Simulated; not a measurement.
Crystal: YbNi2.

```
Yb Ni
1.0
     0.00000    3.54950    3.54950
     3.54950    0.00000    3.54950
     3.54950    3.54950    0.00000
Yb Ni
2 4
Direct
  0.75000 0.75000 0.75000
  0.50000 0.50000 0.50000
  0.12500 0.62500 0.12500
  0.12500 0.12500 0.62500
  0.62500 0.12500 0.12500
  0.12500 0.12500 0.12500
```

Base run:

| Property | Result |
| --- | --- |
| Program | unnamed code |
| Functional | PBE |
| Potentials or basis | built-in PAW |
| Cutoff | 420 eV (not typed: the program's choice for these potentials) |
| k mesh | 6 × 6 × 6 |
| Occupations | fermi-dirac, width 0.05 eV |
| Spin | collinear spin, ferromagnetic start |
| Starting moments | [0.5, 0.5, 0.5, 0.5, 0.5, 0.5] μB |
| Fixed moment | 3 μB |

Its results: pressure 3.3 GPa; site moments Yb +0.41; Ni +0.50 μB.

Task: The run is repeated on the same cell with these changes: fixed moment from 3 μB to 4.5 μB; moments at the start from [0.5, 0.5, 0.5, 0.5, 0.5, 0.5] to [0.75, 0.75, 0.75, 0.75, 0.75, 0.75]. What comes out?

Result: Pressure 4.9 GPa; site moments Yb +0.56; Ni +0.72 μB.

Caveats: the total moment is fixed, so each spin has its own Fermi level; the thresholds are loose for stress.

Of two timed runs behind this (PBE single point; inputs of 6 atoms), the shorter took 18 s of wall time and the longer 19 s, on 2 threads of Arm Neoverse V1. Launch command: `dft run input.yaml --threads 2 --pin off --max-ram 5632MiB --backend cpu --events-out ev --progress --plain --runs-dir out`. The hosts were shared with other jobs. The program was a development build.
